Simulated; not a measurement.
# Notes on NaNbO3

```yaml
crystal:
  lattice:
    - [3.85106, 0.00000, 0.00000]
    - [0.00000, 3.85106, 0.00000]
    - [0.00000, 0.00000, 3.85106]
  atoms:
    - { symbol: Na, position: [0.00000, 0.00000, 0.00000] }
    - { symbol: Nb, position: [0.50000, 0.50000, 0.50000] }
    - { symbol: O, position: [0.50000, 0.50000, 0.00000] }
    - { symbol: O, position: [0.00000, 0.50000, 0.50000] }
    - { symbol: O, position: [0.50000, 0.00000, 0.50000] }
```

Level: r2SCAN, no spin polarisation; 500 eV; 7×7×7 Γ-centred mesh; fermi-dirac occupations (width 0.0586 eV); the program, fixed geometry.

- Electronic structure: The gap is 2.28 eV, indirect (the least direct gap found is 3.02 eV). A semilocal functional usually gives too small a gap.
- Charges: Bader charges in e: Na +0.90, Nb +2.94, O -1.28. In the mean Nb gives up most and O takes most.
- Band edges: Within 0.7 eV of the edges, the states project mainly on O p (98 %) below the gap and on Nb d (93 %) above it.
- Formation energy: -2.66 eV an atom against the elements' usual phases (free molecules for gases, crystals otherwise, with no correction for O₂ or N₂), so it is bound against them; other compounds may still compete. Relaxing would lower it.
- Contacts: Nb–O at 1.93 Å: least valence density 0.99 e/Å³ and ELF 0.25 there. Na–O at 2.72 Å: least valence density 0.06 e/Å³ and ELF 0.02 there, a closed-shell (ionic or weak) contact. Both are smooth PAW fields, read partly inside the augmentation spheres.

Origin: a database entry at a rescaled volume. Caveats: atoms or cell far from equilibrium.

Cost: the run behind this (5 atoms in its input) took 38 s of wall time on one thread (processor not recorded). The program was a development build.
